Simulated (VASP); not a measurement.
# ZrRu under changes of volume

One of the cells (17.556 Å³/atom); the others are scaled copies at fixed shape and fractional positions:

```
CELL_PARAMETERS angstrom
3.27454 0.00000 0.00000
0.00000 3.27454 0.00000
0.00000 0.00000 3.27454
ATOMIC_POSITIONS crystal
Ru 0.00000 0.00000 0.00000
Zr 0.50000 0.50000 0.50000
```

* Program: VASP 6.6.1
* Functional: PBE
* Potentials or basis: VASP PAW PBE potentials, release 64 (Ru_pv, Zr_sv)
* Cutoff: 520 eV
* k mesh: 8 × 8 × 8
* Occupations: fermi-dirac, width 0.05 eV
* Spin: no spin polarisation

```csv
volume (Å³/atom),energy over the lowest point (meV/atom),pressure (GPa)
16.179,?,?
16.523,30.66,11.2
16.867,11.51,6.6
17.556,0.00,-1.1
17.900,5.88,-4.4
18.244,18.44,-7.3
```

Question: What does the run at 16.179 Å³/atom give?

Answer: Energy over the lowest point 60.08 meV/atom; pressure 16.2 GPa.

Worked out: A Birch-Murnaghan fit of order 3 (a polynomial in V^(-2/3)) to the other rows has its minimum at 17.45 Å³/atom with B0 = V·E''(V) = 182 GPa and B' = 4.4. It gives 60.12 meV/atom at 16.179 Å³/atom, against the run's 60.08, and -dE/dV = 16.3 GPa, against 16.2.

Energies are extrapolated to zero smearing.

Cost: 6 timed runs behind this (PBE equation of state; inputs of 2 atoms) took 20 to 36 s of wall time each (median 26 s), on one MPI rank of AMD EPYC 7R13 (Zen 3). Launch command: `mpirun -np 1 vasp_std > vasp.out`. The hosts were shared with other jobs, which can slow a run.
